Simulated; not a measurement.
# TiPt: one crystal by all-electron and frozen-core methods

Aim: solve TiPt at one geometry with LAPW, all electrons, PAW with frozen cores and datasets made for this crystal, and see where they agree.

Method: DFT PBE, scalar-relativistic.

### 1 The starting structure

The structure is cubic, space group Pm-3m (No. 221). Conventional cell: a = 3.192 Å, b = 3.192 Å, c = 3.192 Å, α = 90.00°, β = 90.00°, γ = 90.00°. Ti (site symmetry m-3m) is surrounded by 8 Pt at 2.76 Å. Pt (site symmetry m-3m) has 8 Ti at 2.76 Å as nearest neighbours.

Coordinates:

```cif
data_structure
_symmetry_space_group_name_H-M 'Pm-3m'
_symmetry_Int_Tables_number 221
_cell_length_a 3.1920
_cell_length_b 3.1920
_cell_length_c 3.1920
_cell_angle_alpha 90.000
_cell_angle_beta 90.000
_cell_angle_gamma 90.000
_cell_volume 32.52
loop_
_atom_site_label
_atom_site_type_symbol
_atom_site_symmetry_multiplicity
_atom_site_Wyckoff_symbol
_atom_site_fract_x
_atom_site_fract_y
_atom_site_fract_z
_atom_site_occupancy
Ti1 Ti 1 b 0.50000 0.50000 0.50000 1
Pt1 Pt 1 a 0.00000 0.00000 0.00000 1
```

The file gives the conventional cell by its symmetry; the runs use the cell typed in the input.

The cell is a deposited one (Crystallography Open Database entry 1523470); the temperature and pressure of the measurement aren't taken into account, and nothing was relaxed.

Atoms are numbered in the order of the input: Ti1, Pt2.

### 2 LAPW, all electrons

Contents of input.yaml:

```yaml
crystal:
  lattice:
    - [3.192, 0.0, 0.0]
    - [0.0, 3.192, 0.0]
    - [0.0, 0.0, 3.192]
  atoms:
    - { symbol: Ti, position: [0.5, 0.5, 0.5] }
    - { symbol: Pt, position: [0.0, 0.0, 0.0] }
kpoints:
  mp_grid: { grid: [10, 10, 10] }
  band_path:
    path:
      - [0.0, 0.0, 0.0]
      - [0.0, 0.5, 0.0]
      - [0.5, 0.5, 0.0]
      - [0.0, 0.0, 0.0]
      - [0.5, 0.5, 0.5]
      - [0.0, 0.5, 0.0]
      - [0.5, 0.5, 0.5]
      - [0.5, 0.5, 0.0]
    npoints: 8
scf:
  occupations: { method: fermi_dirac, width: 0.05 }
hamiltonian:
  xc: pbe
  pseudopotentials: { kind: all_electron, lapw: { basis_error: 0.001 } }
output:
  forces: true
  stress: true
  eigenvalues: true
  populations: true
  dos: { projected: true, de: 0.2, e_range: [-14, 8] }
```

Standard output:

```text
Ti: projections on atomic orbitals take those of the free atom 1s2 2s2 2p6 3s2 3p6 3d2 4s2, of charge +0.00 (hamiltonian.pseudopotentials.projection_atoms)
Pt: projections on atomic orbitals take those of the free atom 1s2 2s2 2p6 3s2 3p6 3d10 4s2 4p6 4d10 4f14 5s2 5p6 5d9 6s1, of charge +0.00 (hamiltonian.pseudopotentials.projection_atoms)
LAPW: plane waves up to 8.174 Å⁻¹, error target 1.0e-3 eV per atom; small_component_spin mean_spin; Ti in spheres of 1.342 Å, 12 of its electrons in bands, Dirac shells []; Pt in spheres of 1.422 Å, 42 of its electrons in bands, Dirac shells []
Engine: dft
Pseudopotentials: kind: all_electron
Pseudopotential: Ti, LAPW, valence charge 12, Koelling and Harmon's equation, gaussian nucleus
Pseudopotential: Pt, LAPW, valence charge 42, Koelling and Harmon's equation, gaussian nucleus
Functional definition: PBE
  parameter kappa = 0.804
  parameter beta = 0.06672455060314922
  exchange = pbe_x(kappa = kappa, mu = beta*pi^2/3)
  correlation = pbe_c(beta = beta)
Crystal: 2 atoms, lattice volume = 32.523 Å³
Basis set: ecut = 254.58927428493084 eV, 305 PW (Γ), exchange–correlation at level 2
Bands: 33, of which v1, the nominal top of the filled ones, is band 27 counted from 1 (26 counted from 0)
Symmetry: 48 space group operations
Space group: Pm-3m (ITA 221), of the structure as read, at distance tolerance 3.2e-5 Å
k-points: 56 of 1000
Non-local potential: Ti, projectors of the file, none
Non-local potential: Pt, projectors of the file, none
Initial density: superposition of atomic densities (chi_scale 0.1, normalization cell, long waves kept (reshape's long-wave potential 0.00 eV rms))
Initial wavefunctions: plane waves of lowest kinetic energy (no species holds an atomic orbital)
Functional: x = pbe(κ = 0.804, μ = 0.2195149727645171), c = pbe(β = 0.06672455060314922)
iter 1 solved again at ethr=1.52e-3 eV; its pass at ethr=1.00e-1 eV (dr2=8.20e-1 eV) is discarded
SCF iter   1: F=—  HF=-524193.174202 eV  |F-HF|=—  |Δ(HF+E_count)|=         —  Δρ=4.55e-2  dr2=8.20e-1  ethr=1.52e-3  ⟨swp⟩=2.0  Hψ=11939  notcnv=0
preconditioner: auto → Kerker (q_TF=auto, 2.969 Å⁻¹)  [metal: Δε(μ)=0.043 eV  Ē_g=6.310 eV  σ=0.050 eV  W_gap=0.21  n_scr=18 (ndim 8)  ℏωp=24.4 eV  f_vac=0.000  D(μ)=3.42/eV (n_scr^D=32)]
SCF iter   2: F=—  HF=-524193.280479 eV  |F-HF|=—  |Δ(HF+E_count)|=   1.06e-1  Δρ=5.41e-2  dr2=1.80e0  ethr=1.52e-3  ⟨swp⟩=2.6  Hψ=5569  notcnv=0
iter 3 solved again at ethr=7.65e-5 eV; its pass at ethr=1.52e-3 eV (dr2=4.13e-2 eV) is discarded
SCF iter   3: F=—  HF=-524192.243163 eV  |F-HF|=—  |Δ(HF+E_count)|=    1.04e0  Δρ=1.10e-2  dr2=4.13e-2  ethr=7.65e-5  ⟨swp⟩=2.0  Hψ=9351  notcnv=0
SCF iter   4: F=—  HF=-524192.231887 eV  |F-HF|=—  |Δ(HF+E_count)|=         —  Δρ=5.83e-3  dr2=9.82e-3  ethr=7.65e-5  ⟨swp⟩=2.0  Hψ=5495  notcnv=0
the basis was enlarged: its passes take 67.0 KiB over the memory plan, 1 of 1 planned eigensolver slots
SCF iter   5: F=—  HF=-524192.233168 eV  |F-HF|=—  |Δ(HF+E_count)|=   1.28e-3  Δρ=3.49e-3  dr2=6.98e-3  ethr=1.82e-5  ⟨swp⟩=2.0  Hψ=5493  notcnv=0
SCF iter   6: F=—  HF=-524192.232612 eV  |F-HF|=—  |Δ(HF+E_count)|=   5.56e-4  Δρ=1.39e-3  dr2=9.46e-4  ethr=1.29e-5  ⟨swp⟩=2.0  Hψ=5398  notcnv=0
SCF iter   7: F=—  HF=-524192.232302 eV  |F-HF|=—  |Δ(HF+E_count)|=   3.10e-4  Δρ=8.91e-4  dr2=4.20e-4  ethr=1.75e-6  ⟨swp⟩=2.0  Hψ=5495  notcnv=0
SCF iter   8: F=—  HF=-524192.232047 eV  |F-HF|=—  |Δ(HF+E_count)|=   2.55e-4  Δρ=2.07e-4  dr2=1.68e-5  ethr=7.77e-7  ⟨swp⟩=2.0  Hψ=5493  notcnv=0
SCF iter   9: F=—  HF=-524192.232039 eV  |F-HF|=—  |Δ(HF+E_count)|=   7.08e-6  Δρ=6.32e-5  dr2=2.29e-6  ethr=3.11e-8  ⟨swp⟩=2.0  Hψ=5493  notcnv=0
SCF iter  10: F=-524192.232039 eV  HF=-524192.232039 eV  |F-HF|=2.15e-9  |Δ(HF+E_count)|=   4.70e-7  Δρ=9.70e-6  dr2=2.49e-8  ethr=4.25e-9  ⟨swp⟩=2.0  Hψ=5493  notcnv=0
SCF 1 converged in 10 iterations: F = -524192.232039 eV  dr2 = 2.49e-8
NSCF: frozen V_eff on 57 k-points
SCF converged after 10 iterations
Free energy (F): -524192.232039 eV
Harris-Foulkes:  -524192.232039 eV  (|F-HF|=2.15e-9)
Internal energy: -524192.211155 eV  (E = F + TS)
E sigma→0 (E₀):  -524192.221597 eV
Entropy (-TS):   -0.020883 eV (-10.442 meV/atom)
Fermi energy:    21.107325 eV
--- Per-component energies (eV) ---
  E_band       = -3720.454009
  E_kinetic    = 592348.029888
  E_xc         = -10841.603571
  E_electrostatic = -1105698.637473  (all electrons and nuclei)
  E_smearing   = -0.020883  (= −TS)
  E_closure    = 0.000000  (closes the sum)
  E_atoms      = -524177.838881  (free atoms, spherical and without spin; not in F)
  Σ components = -524192.232039   (vs F -524192.232039, Δ=0.00e0)
  Basis errors (estimates in eV, not in F): energy 2.1e-4 per atom: plane waves 1.7e-4 (8.9e-5 summed), levels above the bands 6.0e-64, relativity 3.7e-8, radial functions 3.5e-5, core shells 2.2e-7; eigenvalues (radial functions only) 1.4e-6; not estimated: angular momenta, meshes, grids; target (lapw.basis_error) 1.0e-3; muffin-tin radii Ti 1.342 Å, Pt 1.422 Å
--- Forces (eV/Å), atoms counted from 1 ---
  atom   1  Ti    -0.00000000     0.00000000     0.00000000
  atom   2  Pt    -0.00000000     0.00000000    -0.00000000
  max |Σ_I F_I| component: 3.94e-30 eV/Å
--- Stress (GPa, compression-positive) ---
       -1.953035       0.000000       0.000000
        0.000000      -1.953035       0.000000
        0.000000       0.000000      -1.953035
  P = ⅓ Tr σ = -1.9530 GPa (-19.530 kbar)
--- Band table (eV; the first three rows and the last of 56) ---
  k-point 0: bands = ["-282.4411", "-282.4411", "-282.4411", "-282.4248", "-282.4248", "-77.6285", "-46.1824", "-46.1703", "-46.1703", "-46.1703", "-46.1608", "-46.1608", "-46.1608", "-36.5268", "-31.8217", "-31.8217", "-31.8217", "-12.6873", "-12.6873", "-12.6873", "12.5234", "15.5807", "15.5807", "18.1769", "18.1769", "18.1769", "21.7425", "21.7425", "23.2946", "23.2946", "23.2946", "28.5552", "28.5552"]
  k-point 1: bands = ["-282.4411", "-282.4411", "-282.4411", "-282.4248", "-282.4248", "-77.6283", "-46.1824", "-46.1703", "-46.1703", "-46.1703", "-46.1609", "-46.1608", "-46.1608", "-36.5259", "-31.8258", "-31.8212", "-31.8212", "-12.7026", "-12.6867", "-12.6867", "12.7112", "15.6543", "15.7009", "18.1363", "18.1363", "18.2218", "21.6064", "21.7867", "23.0025", "23.0025", "23.2197", "27.7179", "29.0863"]
  k-point 2: bands = ["-282.4411", "-282.4411", "-282.4411", "-282.4248", "-282.4248", "-77.6280", "-46.1824", "-46.1703", "-46.1703", "-46.1703", "-46.1609", "-46.1608", "-46.1608", "-36.5237", "-31.8366", "-31.8201", "-31.8201", "-12.7427", "-12.6851", "-12.6851", "13.2457", "15.8624", "16.0346", "18.0325", "18.0325", "18.3453", "21.2367", "21.8580", "22.3917", "22.3917", "23.0182", "26.0345", "30.4030"]
  k-point 55: bands = ["-282.4411", "-282.4411", "-282.4411", "-282.4248", "-282.4248", "-77.6247", "-46.1825", "-46.1702", "-46.1702", "-46.1702", "-46.1610", "-46.1610", "-46.1610", "-36.4879", "-31.8621", "-31.8621", "-31.8621", "-12.8117", "-12.8117", "-12.8117", "16.4448", "16.4448", "16.4448", "19.1884", "19.1884", "19.1884", "19.7209", "19.7209", "23.2834", "23.2834", "25.0013", "29.2403", "29.2403"]
--- Löwdin populations: 2 sites ---
  site symbol       q [e]
     0     Ti     21.7026
     1     Pt     78.0070
  spilling = 0.002904 (of n_electrons = 100.000000)
```

It took 31 s on 1 thread, shared host.

Read from it: pressure -1.95 GPa; no gap.

Levels at the path's labelled points, in eV from the Fermi level:

```tsv
point	band 24	band 25	band 26	band 27	band 28	band 29	band 30
Γ	-2.93	-2.93	-2.93	0.64	0.64	2.19	2.19
X	-3.33	-3.33	-2.38	-1.00	-0.69	0.17	0.17
M	-4.11	-1.45	-0.84	0.06	0.06	1.02	2.12
Γ	-2.93	-2.93	-2.93	0.64	0.64	2.19	2.19
R	-1.92	-1.92	-1.92	-1.39	-1.39	2.18	2.18
X	-3.33	-3.33	-2.38	-1.00	-0.69	0.17	0.17
R	-1.92	-1.92	-1.92	-1.39	-1.39	2.18	2.18
M	-4.11	-1.45	-0.84	0.06	0.06	1.02	2.12
```

States per cell, counted by energy window (eV from the Fermi level, on a grid of 0.20 eV):

```tsv
from	to	total	Pt 5d	Ti 3d	Pt 6s	Ti 4s
-9	-8	0.03	0.00	0.00	0.01	0.01
-8	-7	0.18	0.00	0.00	0.08	0.08
-7	-6	0.40	0.05	0.02	0.19	0.13
-6	-5	1.55	0.80	0.23	0.35	0.15
-5	-4	3.41	2.69	0.45	0.08	0.14
-4	-3	3.93	3.21	0.52	0.11	0.04
-3	-2	1.88	1.28	0.32	0.08	0.12
-2	-1	0.63	0.22	0.24	0.04	0.08
-1	0	1.70	0.59	0.83	0.10	0.08
0	1	3.91	0.57	3.03	0.08	0.05
1	2	2.41	0.23	2.09	0.03	0.03
2	3	1.79	0.18	1.42	0.04	0.08
3	4	0.89	0.05	0.38	0.09	0.17
4	5	0.70	0.03	0.17	0.15	0.10
```

### 3 PAW with frozen cores

input.yaml: that of step 2 with these lines changed.

```diff
@@ -25,3 +25,3 @@
   xc: pbe
-  pseudopotentials: { kind: all_electron, lapw: { basis_error: 0.001 } }
+  pseudopotentials: { kind: paw }
 output:
@@ -30,3 +30,5 @@
   eigenvalues: true
+  efg: { contact_densities: true }
   populations: true
+  bader: true
   dos: { projected: true, de: 0.2, e_range: [-14, 8] }
```

Standard output:

```text
Pt: output.efg is read without spin–orbit coupling, which moves field gradients at and beside such atoms by some per cent and up to a factor of two; PAW files take it under magnetization.noncollinear and magnetization.spin_orbit
[... 1 set-up line as earlier in the session ...]
Pseudopotentials: kind: paw
Pseudopotential: Ti, paw, valence charge 12, recommended cutoff 420 eV (normal)
Pseudopotential: Pt, paw, valence charge 18, recommended cutoff 420 eV (normal)
[... 5 set-up lines as earlier in the session ...]
Crystal: 2 atoms, lattice volume = 32.523 Å³
Basis set: ecut = 420 eV, 619 PW (Γ), exchange–correlation on 48×48×48 points (8 copies of the dense FFT grid, shifted against one another)
Bands: 19, of which v1, the nominal top of the filled ones, is band 15 counted from 1 (14 counted from 0)
[... 2 set-up lines as earlier in the session ...]
k-points: 56 of 1000
Non-local potential: Ti, projectors of the file, l = 0: 3, l = 1: 2, l = 2: 3, l = 3: 1
Non-local potential: Pt, projectors of the file, l = 0: 3, l = 1: 2, l = 2: 2, l = 3: 1
PAW form: soft (Blöchl's): semilocal exchange-correlation on the pseudo side does not see the compensation charge
PAW one-centre angular grid: Ti, 590 points (default); XC on 64 Gauss nodes
PAW one-centre angular grid: Pt, 590 points (default); XC on 64 Gauss nodes
Initial density: superposition of atomic densities (neutral atoms: chi_scale 0, normalization atom), corrected by the library's trained network
Initial wavefunctions: pseudopotential atomic-orbital guess
[... 1 set-up line as earlier in the session ...]
SCF iter   1: F=—  HF=-15024.260598 eV  |F-HF|=—  |Δ(HF+E_count)|=         —  Δρ=4.96e-3  dr2=7.45e-3  ethr=1.77e-3  ⟨swp⟩=4.3  Hψ=4174  notcnv=0
preconditioner: auto → none  [metal: Δε(μ)=0.021 eV  Ē_g=4.840 eV  σ=0.050 eV  W_gap=0.10  n_scr=6 (ndim 8)  ℏωp=24.4 eV  f_vac=0.000  D(μ)=2.37/eV (n_scr^D=26)  sad-step TF]
SCF iter   2: F=—  HF=-15024.260666 eV  |F-HF|=—  |Δ(HF+E_count)|=   6.73e-5  Δρ=3.03e-3  dr2=3.56e-3  ethr=2.48e-5  ⟨swp⟩=2.0  Hψ=1847  notcnv=0
SCF iter   3: F=—  HF=-15024.260217 eV  |F-HF|=—  |Δ(HF+E_count)|=   4.49e-4  Δρ=6.14e-4  dr2=1.20e-4  ethr=1.19e-5  ⟨swp⟩=1.7  Hψ=1179  notcnv=0
SCF iter   4: F=—  HF=-15024.260183 eV  |F-HF|=—  |Δ(HF+E_count)|=   3.35e-5  Δρ=1.38e-4  dr2=2.91e-6  ethr=4.00e-7  ⟨swp⟩=3.0  Hψ=2135  notcnv=0
SCF iter   5: F=—  HF=-15024.260165 eV  |F-HF|=—  |Δ(HF+E_count)|=   1.86e-5  Δρ=2.21e-5  dr2=8.87e-8  ethr=9.71e-9  ⟨swp⟩=2.3  Hψ=1525  notcnv=0
SCF iter   6: F=-15024.260165 eV  HF=-15024.260165 eV  |F-HF|=1.73e-10  |Δ(HF+E_count)|=   1.68e-8  Δρ=1.73e-6  dr2=5.71e-10  ethr=2.96e-10  ⟨swp⟩=2.4  Hψ=3648  notcnv=0
the search or the solves at the SCF's close seem to have found levels that the self-consistency loop had missed (the run counts 1). By its estimate they hold under 1e-12 electrons; where the run keeps them, the occupations were computed again with them
SCF 1 converged in 6 iterations: F = -15024.260165 eV  dr2 = 5.71e-10
NSCF: frozen V_eff on 57 k-points
SCF converged after 6 iterations
Free energy (F): -15024.260165 eV
Harris-Foulkes:  -15024.260165 eV  (|F-HF|=1.73e-10)
Internal energy: -15024.239297 eV  (E = F + TS)
E sigma→0 (E₀):  -15024.249731 eV
Entropy (-TS):   -0.020868 eV (-10.434 meV/atom)
Fermi energy:    18.340387 eV
--- Per-component energies (eV) ---
  E_band       = -332.785376
  E_kinetic    = 909.378936
  E_local      = -2440.618837  (includes V_loc(G=0)·N_el)
  E_nonlocal   = 205.794280
  E_hartree    = 938.869275
  E_xc         = -360.172265
  E_vxc        = -425.962321  (∫ρ·V_xc dr)
  E_paw        = -10500.986482  (= ΣΔE_a)
  E_vpaw       = -459.116546  (= ΣTr[D̂ρ^β])
  E_aug_tail   = 0.000321  (compensation charges beyond the density's cutoff)
  E_ewald      = -3776.504524
  E_smearing   = -0.020868  (= −TS)
  E_closure    = -0.000000  (closes the sum)
  Σ components = -15024.260165   (vs F -15024.260165, Δ=0.00e0)
--- Forces (eV/Å), atoms counted from 1 ---
  atom   1  Ti     0.00000000    -0.00000000     0.00000000
  atom   2  Pt    -0.00000000    -0.00000000     0.00000000
  max |Σ_I F_I| component: 2.67e-29 eV/Å
--- Stress (GPa, compression-positive) ---
       -1.936879       0.000000       0.000000
        0.000000      -1.936879       0.000000
        0.000000       0.000000      -1.936879
  P = ⅓ Tr σ = -1.9369 GPa (-19.369 kbar)
--- PAW observables at the nuclei: V_zz in 10²¹ V/m², potentials from the cell's mean, atoms counted from 1 ---
  atom   1  Ti V_zz =    +0.000000   η = 0.0000   by run symmetry: forbidden
            electrostatic potential = -2537.603081 V   contact ρ = 56787.718312 e/Å³
  atom   2  Pt V_zz =    -0.000000   η = 0.0000   by run symmetry: forbidden
            electrostatic potential = -16121.158671 V   contact ρ = 12084715.326126 e/Å³
--- Band table (eV; the first three rows and the last of 56) ---
  k-point 0: bands = ["-80.3989", "-39.2920", "-34.5940", "-34.5940", "-34.5940", "-15.4517", "-15.4517", "-15.4517", "9.7571", "12.8139", "12.8139", "15.4086", "15.4086", "15.4086", "18.9748", "18.9748", "20.5274", "20.5274", "20.5274"]
  k-point 1: bands = ["-80.3987", "-39.2911", "-34.5981", "-34.5935", "-34.5935", "-15.4671", "-15.4511", "-15.4511", "9.9450", "12.8875", "12.9341", "15.3680", "15.3680", "15.4535", "18.8388", "19.0190", "20.2354", "20.2354", "20.4525"]
  k-point 2: bands = ["-80.3984", "-39.2888", "-34.6089", "-34.5924", "-34.5924", "-15.5072", "-15.4496", "-15.4496", "10.4799", "13.0955", "13.2677", "15.2646", "15.2646", "15.5772", "18.4696", "19.0904", "19.6249", "19.6249", "20.2512"]
  k-point 55: bands = ["-80.3951", "-39.2531", "-34.6343", "-34.6343", "-34.6343", "-15.5761", "-15.5761", "-15.5761", "13.6780", "13.6780", "13.6780", "16.4218", "16.4218", "16.4218", "16.9525", "16.9525", "20.5169", "20.5169", "22.2364"]
--- Löwdin populations: 2 sites ---
  site symbol       q [e]
     0     Ti     11.7001
     1     Pt     17.9900
  spilling = 0.010333 (of n_electrons = 30.000000)
--- Bader charges: 2 sites ---
  site symbol  charge [e]  shift [e]
     0     Ti      1.4646     0.0038
     1     Pt     -1.4646     0.0038
  estimated error of the sums over rays = 2.8e-4 e
```

It took 15 s on 1 thread, shared host.

Read from it: pressure -1.94 GPa; no gap.

```tsv
atom	Bader charge (e)	basin volume (Å³)
Ti1	+1.46	10.02
Pt2	-1.46	22.50
```

### 4 Datasets made for this crystal

input.yaml: that of step 3 with these lines changed.

```diff
@@ -25,3 +25,3 @@
   xc: pbe
-  pseudopotentials: { kind: paw }
+  pseudopotentials: { kind: all_electron, datasets: crystal }
 output:
@@ -31,4 +31 @@
   efg: { contact_densities: true }
-  populations: true
-  bader: true
-  dos: { projected: true, de: 0.2, e_range: [-14, 8] }
```

Standard output, shortened:

```text
[...]
band count auto-derived: 13 (N_el = 14.0; filled up to band 7; 11 by the electrons, moments and atoms)
Pt: output.efg is read without spin–orbit coupling, which moves field gradients at and beside such atoms by some per cent and up to a factor of two; PAW files take it under magnetization.noncollinear and magnetization.spin_orbit
[...]
[... 1 set-up line as earlier in the session ...]
Pseudopotential: Ti, paw, valence charge 12, recommended cutoff 260 eV (normal), Koelling and Harmon's equation, gaussian nucleus
Pseudopotential: Pt, paw, valence charge 18, recommended cutoff 260 eV (normal), Koelling and Harmon's equation, gaussian nucleus
[... 1 set-up line as earlier in the session ...]
[...]
Crystal: 2 atoms, lattice volume = 32.523 Å³
Basis set: ecut = 260 eV, 305 PW (Γ), exchange–correlation on 36×36×36 points (8 copies of the dense FFT grid, shifted against one another)
[...]
  atom   1  Ti    -0.00000000     0.00000000     0.00000000
  atom   2  Pt    -0.00000000     0.00000000     0.00000000
[...]
--- Stress (GPa, compression-positive) ---
       -1.950117       0.000000       0.000000
       -0.000000      -1.950117       0.000000
        0.000000       0.000000      -1.950117
  P = ⅓ Tr σ = -1.9501 GPa (-19.501 kbar)
  It holds what live shells' own plane waves past their cutoff add
--- PAW observables at the nuclei: V_zz in 10²¹ V/m², potentials from the cell's mean, atoms counted from 1 ---
  atom   1  Ti V_zz =    +0.000000   η = 0.0000   by run symmetry: forbidden
            electrostatic potential = -2537.497534 V   contact ρ = 56835.142527 e/Å³
  atom   2  Pt V_zz =    +0.000000   η = 0.0000   by run symmetry: forbidden
            electrostatic potential = -16121.243389 V   contact ρ = 12077784.528563 e/Å³
--- Band table (eV; the first three rows and the last of 56) ---
  k-point 0: bands = ["12.5233", "15.5806", "15.5806", "18.1769", "18.1769", "18.1769", "21.7424", "21.7424", "23.2945", "23.2945", "23.2945"]
[...]
```

Wall time 17 s (1 thread, shared host).

This run gives: pressure -1.95 GPa; no gap.

```tsv
atom	contact density (e/Å³)
Ti1	56835.14
Pt2	1.207778e+07
```

### 5 Comparison

| method | pressure (GPa) | SCF cycles, all passes |
| --- | --- | --- |
| LAPW | -1.95 | 10 |
| PAW | -1.94 | 6 |
| crystal datasets | -1.95 | 9 |

### 6 What came out

| quantity | value |
| --- | --- |
| pressure | LAPW -1.95, PAW -1.94, crystal datasets -1.95 GPa |
| gap (LAPW) | none |
| Bader charges (PAW) | Ti1 +1.46, Pt2 -1.46 e |

In words: At this geometry the cell is under tension of 2.0 GPa, so it would shrink if let go. There is no gap at this level; the crystal is a metal here. Ti 3d carries the largest share, 73 %, of the projected states within 0.3 eV of the Fermi level. The projection holds only the free atom's occupied shells (Ti 4s, Ti 3d, Pt 6s, Pt 5d in this range). In pressure, PAW differs from LAPW by +0.02 GPa. The price, with the outputs that each input asks for: 31 s for LAPW against 15 s for PAW, about 2.1 to one. Spin-orbit coupling is left out, though the cell holds Pt; in elements this heavy it can shift bands and gaps by tenths of an eV.
